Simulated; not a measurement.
Structure: Hf3N4 (R-3m) from a database of computed structures, at its r2SCAN minimum. It is trigonal, R-3m (No. 166); a = 3.395 Å, c = 25.240 Å in the conventional setting, 12.00 Å³ an atom. Around Hf lie 7 N at 2.03–2.58 Å; around Hf lie 6 N at 2.26 Å; around N lie 6 Hf at 2.26–2.58 Å; around N lie 4 Hf at 2.03–2.26 Å.

```
Hf N
1.0
     1.69736    0.97997    8.41328
    -1.69736    0.97997    8.41328
     0.00000   -1.95995    8.41328
Hf N
3 4
Cartesian
  0.0000 0.0000 5.6000
  0.0000 0.0000 19.6398
  0.0000 0.0000 0.0000
  0.0000 0.0000 15.6962
  0.0000 0.0000 21.9024
  0.0000 0.0000 3.3375
  0.0000 0.0000 9.5436
```

The questions ask for values computed with an electronic-structure code on this geometry. Calculated for a static, non-magnetic cell.

Given (8×8×8 mesh): PBE gives an indirect gap of 1.13 eV, from Γ to F; the least direct gap is 1.61 eV at Γ.

(1) How does the gap change from PBE to r2SCAN (8×8×8)?

(2) What does HSE06 give for the gap (6×6×6 mesh)?

(3) Roughly how does the cost of the PBE0 run (6×6×6) compare with r2SCAN's (8×8×8)?

(4) How do the levels compare, in gap and in cost?

## Answers

(1) r2SCAN gives an indirect gap of 1.45 eV, from Γ to F; the least direct gap is 1.92 eV at Γ. The gap differs by +0.32 eV from PBE's.

(2) HSE06 gives an indirect gap of 2.00 eV, from Γ to F; the least direct gap is 2.58 eV at Γ. The gap differs by +0.87 eV from PBE's.

(3) About 30 times as much (30 core-minutes against 70 core-seconds, on 4 threads of AMD EPYC (Zen 3) (shared host)).

(4) r2SCAN covers 37 % of the step from PBE to HSE06, while HSE06 needs about 30 times r2SCAN's cost (on a coarser mesh). Among these functionals the gap stays indirect.
